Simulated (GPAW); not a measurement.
Crystal: PtS2.

```
Pt S
1.0
     3.54320    0.00000    0.00000
    -1.77160    3.06850    0.00000
     0.00000    0.00000    5.03880
Pt S
1 2
Cartesian
  0.0000 0.0000 0.0000
  1.7716 1.0228 3.8950
  0.0000 2.0457 1.1438
```

| Item | Value |
| --- | --- |
| Program | GPAW 26.7.0 |
| Task | relaxation of cell and atoms |
| Functional | PBEsol |
| Dispersion | D4 |
| Potentials or basis | PAW data sets generated in the run's folder for this functional |
| Cutoff | 600 eV |
| Basis | pw |
| k mesh | 6 × 6 × 4 |
| Occupations | fermi-dirac, width 0.05 eV |
| Spin | no spin polarisation |

At the start: pressure 4.3 GPa; volume 18.26 Å³/atom.

**Question.** Where does the relaxation end?

**Answer.** Over 14 steps the energy falls by 42.1 meV/atom and the volume is 16.51 Å³/atom (-9.6 %); space group P-3m1 (No. 164, to 0.05 Å).

Step by step:
| step | energy change (eV) | largest force (eV/Å) | pressure (GPa) | volume (Å³) |
| --- | --- | --- | --- | --- |
| 1 | 0.0000 | 0.9807 | 4.30 | 54.78 |
| 2 | -0.0310 | 0.6806 | 1.96 | 55.17 |
| 3 | -0.0554 | 0.1842 | -1.63 | 55.68 |
| 4 | -0.0584 | 0.1161 | -1.94 | 55.60 |
| 5 | -0.0696 | 0.0861 | -2.24 | 54.78 |
| 6 | -0.0757 | 0.1259 | -1.48 | 53.92 |
| 7 | -0.0793 | 0.0651 | -0.26 | 53.16 |
| 8 | -0.0818 | 0.0093 | 0.54 | 52.77 |
| 9 | -0.0866 | 0.1233 | 1.59 | 52.15 |
| 10 | -0.0961 | 0.2635 | 2.85 | 51.06 |
| 11 | -0.1097 | 0.3594 | 3.64 | 49.58 |
| 12 | -0.1192 | 0.2633 | 2.56 | 48.90 |
| 13 | -0.1254 | 0.1159 | 0.51 | 49.55 |
| 14 | -0.1262 | 0.0080 | 0.00 | 49.54 |

Final structure:
```xyz
3
Lattice="3.5675 0.0000 -0.0001 -1.7838 3.0896 0.0001 -0.0001 0.0000 4.4946" Properties=species:S:1:pos:R:3 pbc="T T T"
Pt    0.0000    0.0000    0.0000
S     1.7836    1.0299    3.3040
S     0.0000    2.0597    1.1905
```

Caveat: the real-space grid changes only in steps as the cell moves; pairwise dispersion overbinds metals, which lowers pressure and volume.

Time and hardware: the PBEsol+D4 cell relaxation behind this (3 atoms in its input) took 7.5 min of wall time on one thread of Arm Neoverse V2. The host was shared, so the time is rough.
